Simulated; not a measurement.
Level of theory: DFT PBE, scalar-relativistic, plane waves, PAW, and for the lanthanide a 4f-in-core norm-conserving potential. All cells share a 660 eV cutoff and Γ-centred k meshes spaced at most about 0.3 Å⁻¹ (2π included). No spin polarisation.

Each guess is relaxed in cell and atoms at zero pressure, on a coarse mesh first where it starts far from rest and then on a converged one. The steps can't lower the symmetry of the start, but it can rise. Energies are static (0 K, no zero-point motion).

This guess for PrBr3 isn't its lowest structure:

```cif
data_structure
_symmetry_space_group_name_H-M 'Fm-3m'
_symmetry_Int_Tables_number 225
_cell_length_a 7.9359
_cell_length_b 7.9359
_cell_length_c 7.9359
_cell_angle_alpha 90.000
_cell_angle_beta 90.000
_cell_angle_gamma 90.000
_cell_volume 499.80
loop_
_atom_site_label
_atom_site_type_symbol
_atom_site_symmetry_multiplicity
_atom_site_Wyckoff_symbol
_atom_site_fract_x
_atom_site_fract_y
_atom_site_fract_z
_atom_site_occupancy
Pr1 Pr 4 a 0.00000 0.00000 0.00000 1
Br1 Br 8 c 0.25000 0.75000 0.75000 1
Br2 Br 4 b 0.50000 0.00000 0.00000 1
```

Task: Where does the relaxation end?

Result: Fm-3m at 31.2 Å³/atom → Fm-3m (BiF3 (D0_3) type) at 26.8 Å³/atom. Conventional cell: a = 7.545 Å. Around Pr lie 8 Br at 3.27 Å and 6 Br at 3.77 Å; around Br on a site of symmetry -43m lie 4 Br at 3.27 Å, 4 Pr at 3.27 Å and 6 Br at 3.77 Å; Br on a site of symmetry m-3m is surrounded by 8 Br at 3.27 Å and 6 Pr at 3.77 Å.

```
Pr Br
1.0
     0.00000    3.77262    3.77262
     3.77262    0.00000    3.77262
     3.77262    3.77262    0.00000
Pr Br
1 3
Direct
  0.00000 0.00000 0.00000
  0.25000 0.25000 0.25000
  0.75000 0.75000 0.75000
  0.50000 0.50000 0.50000
```

Task: How far does this end lie above the lowest form of PrBr3 relaxed in the same way, and what is that form?

Result: It lies 0.46 eV/atom above the lowest of the 9 forms computed, a structure that the Crystallography Open Database (COD) lists. Space group P6_3/m (No. 176), hexagonal, a = 8.124 Å, c = 4.424 Å. Pr has 9 Br at 3.07–3.22 Å; around Br lie 3 Pr at 3.07–3.22 Å and 8 Br at 3.57–3.70 Å. That form has 31.6 Å³/atom and a gap of 3.40 eV on its mesh; the guess's end has 1.65 eV. Counting Br atoms around Pr (those within 1.25 times the shortest such distance or 1.15 times the sum of covalent radii, 1.27 where that leaves under three; a plus sign parts nearer from farther groups), the guess's end has Pr 8+6 and the lowest form has Pr 9. Shaken at random and relaxed again, the guess's end falls into a cell with space group Cc (No. 9), 0.41 eV/atom lower, so it is a saddle point or a shallow minimum.

Kohn–Sham gaps at this level usually fall short of measured ones. Some structure types and database cells were kept out of the candidates from the start, so a known form may be missing.

The lanthanide is trivalent by construction, without f bands, f moments or other valences.
